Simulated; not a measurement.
HfSeS (P3m1) from a database of computed structures, relaxed with r2SCAN+rVV10. It is trigonal, P3m1 (No. 156); conventional cell a = 3.690 Å, c = 6.049 Å, 23.78 Å³ an atom. Hf is surrounded by 3 S at 2.54 Å and 3 Se at 2.67 Å; Se is surrounded by 3 Hf at 2.67 Å; S is surrounded by 3 Hf at 2.54 Å.

The axes x, y and z are those of this cell:
```
CELL_PARAMETERS angstrom
3.69017 0.00000 0.00000
-1.84508 3.19578 0.00000
0.00000 0.00000 6.04863
ATOMIC_POSITIONS crystal
Hf 0.66667 0.33333 0.98787
Se 0.00000 0.00000 0.25352
S 0.33333 0.66667 0.75861
```

Unstrained: With PBE the valence top lies at Γ and the conduction bottom at L, 0.702 eV higher; the smallest vertical gap, at Γ, is 1.609 eV. With r2SCAN the valence top lies at Γ and the conduction bottom at L, 1.030 eV higher; the smallest vertical gap, at Γ, is 1.931 eV. The HSE06 gap is indirect, 1.430 eV (Γ to L), below the direct gap of 2.452 eV at Γ. Meshes: PBE 12×12×4, r2SCAN 12×12×4, HSE06 6×6×4. Strains are changes of length per length. After each strain the atoms were relaxed again with r2SCAN+rVV10 within the symmetry that the strain leaves, so tilts or polar shifts that break it weren't tested; points keep the names that they have in the unstrained zone. No spin polarisation and no zero-point or thermal motion.

(1) Estimate what uniaxial -0.72 % along y, other directions held does to the gap.

(2) Estimate what isotropic +4.57 % on every length does to the gap.

(3) Apply uniaxial +1.92 % along x, other directions held. How far does the gap move, against the unstrained cell?

(4) For epitaxial -2.05 % in the xy plane, how far does the free direction move, and what happens to the gap?

(5) Order the strained cells by their HSE06 gap, smallest first.
A. uniaxial +1.92 % along x, other directions held
B. epitaxial -2.05 % in the xy plane
C. uniaxial -0.72 % along y, other directions held
D. isotropic +4.57 % on every length

## Answers

(1) PBE: the gap goes from 0.702 to 0.622 eV (-0.080 eV); with r2SCAN the top three valence levels at Γ, grouped 2+1 from the top over 132 meV, become 1+1+1 over 188 meV. r2SCAN: the gap goes from 1.030 to 0.946 eV (-0.084 eV). HSE06: the gap goes from 1.430 to 1.340 eV (-0.090 eV).

(2) PBE: the gap goes from 0.702 to 1.219 eV (+0.517 eV); the edges go from Γ → L to Γ–K (0.22) → L; with r2SCAN the top three valence levels at Γ, grouped 2+1 from the top over 132 meV, become 1+2 over 9 meV. r2SCAN: the gap goes from 1.030 to 1.544 eV (+0.514 eV); the edges go from Γ → L to Γ–K (0.22) → L. HSE06: the gap goes from 1.430 to 2.028 eV (+0.598 eV); the edges go from Γ → L to Γ–K (0.22) → L.

(3) PBE: the gap goes from 0.702 to 0.764 eV (+0.062 eV); with r2SCAN the top three valence levels at Γ, grouped 2+1 from the top over 132 meV, become 1+1+1 over 120 meV. r2SCAN: the gap goes from 1.030 to 1.093 eV (+0.063 eV). HSE06: the gap goes from 1.430 to 1.502 eV (+0.072 eV).

(4) The normal strain at zero normal stress is +1.02 %, 0.50 of the in-plane strain with the sign turned. PBE: the gap goes from 0.702 to 0.391 eV (-0.311 eV); with r2SCAN the top three valence levels at Γ, grouped 2+1 from the top over 132 meV, become 2+1 over 397 meV. r2SCAN: the gap goes from 1.030 to 0.705 eV (-0.325 eV). HSE06: the gap goes from 1.430 to 1.077 eV (-0.353 eV).

(5) B (1.08 eV), C (1.34 eV), A (1.50 eV), D (2.03 eV).

Spin-orbit coupling is left out, which matters wherever the heavy atoms make up the band edges.

Where an edge lies off the special points, it is a point of the mesh or the k point where a search put PBE's edge or least direct gap, reused for the other functionals, whose own edges may lie a little apart.

The meshes of the hybrids are coarse, so their gaps aren't converged to the digits shown.

The splittings at Γ are without spin-orbit coupling, which regroups them where it is of like size or larger.

Wall times with 3 atoms in the input: PBE single point (5 runs), 4.3 to 12 s each; r2SCAN single point (5 runs), 11 to 22 s each; HSE06 single point (5 runs), 77 s to 2.2 min each. They ran on 4 threads of Arm Neoverse V1. Launch command: `dft run input.yaml --threads 4 --pin off --max-ram 4608MiB --backend cpu --events-out ev --progress --plain --runs-dir out`. Each time covers all that its run computed. The hosts were shared with other jobs. The program was a development build.
